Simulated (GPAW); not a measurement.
Write an ASE script for GPAW 26.7.0 that does the following.

| Property | Result |
| --- | --- |
| Task | relaxation of cell and atoms |
| Functional | PBEsol |
| Potentials or basis | PAW data sets generated in the run's folder for this functional |
| Cutoff | 800 eV |
| Basis | pw |
| k mesh | 9 × 9 × 9 |
| Occupations | fermi-dirac, width 0.05 eV |
| Spin | no spin polarisation |
| Target pressure | 20 GPa |
| Maxiter | 150 |
| Optimizer | BFGS |
| Fmax | 0.02 eV/Å |
| Max steps | 60 |
| Target pressure | 20 GPa |
| Convergence | density=1e-05 forces=0.0001 |

KF (Carobbiite):

```
K F
1.0
     0.00000    2.67185    2.67185
     2.67185    0.00000    2.67185
     2.67185    2.67185    0.00000
K F
1 1
Direct
  0.00000 0.00000 0.00000
  0.50000 0.50000 0.50000
```

The input as run:

run.py

```python
from ase import Atoms
from ase.filters import FrechetCellFilter
from ase.io import write
from ase.optimize import BFGS
from ase.units import GPa
from gpaw import GPAW, PW, setup_paths

setup_paths.insert(0, '.')

atoms = Atoms(['K', 'F'],
              cell=[[0.0, 2.67185, 2.67185],
                    [2.67185, 0.0, 2.67185],
                    [2.67185, 2.67185, 0.0]],
              scaled_positions=[[0.0, 0.0, 0.0],
                                [0.5, 0.5, 0.5]],
              pbc=True)

calc = GPAW(mode=PW(800),
            xc='PBEsol',
            kpts={'size': (9, 9, 9), 'gamma': True},
            occupations={'name': 'fermi-dirac', 'width': 0.05},
            nbands=16,
            convergence={'density': 1e-05, 'forces': 0.0001},
            maxiter=150,
            txt='gpaw.txt')
atoms.calc = calc
opt = BFGS(FrechetCellFilter(atoms, scalar_pressure=20 * GPa), trajectory='relax.traj', logfile='-')
done = opt.run(fmax=0.02, steps=60)
calc.write('gs.gpw')
write('result.traj', atoms)
print('Converged:', done)
print('Cell:', atoms.cell.cellpar().round(4))
print('Volume:', round(atoms.get_volume(), 4))
print(atoms.get_scaled_positions().round(5))
```

Potentials or basis: PAW data sets generated in the run's folder for this functional, pw.

Launch:

```sh
$ gpaw-setup -f PBEsol F K
$ OMP_NUM_THREADS=1 python run.py
```

It gave:

The relaxed volume is 13.83 Å³/atom. The relaxed cell is a = 3.395 Å, b = 3.395 Å, c = 3.395 Å, α = 60.00°, β = 60.00°, γ = 60.00°. The space group after relaxing (to 0.05 Å) is Fm-3m (No. 225), the energy change on relaxing (the enthalpy is what falls) is +236.8 meV/atom and the ionic steps are 5. The pressure after relaxing is 20.0 GPa and the band gap on the k mesh is 7.85 eV, indirect (least direct gap 8.00 eV).

Caveat: the real-space grid changes only in steps as the cell moves; the volume moved by over 15 % at a fixed basis, so the end points are rough; an odd mesh through Γ misses points on the zone boundary, where band edges often lie.

Wall time 42 s on 1 thread of Intel(R) Xeon(R) 6975P-C (Granite Rapids), with other jobs on the host, peak memory 0.21 GiB.
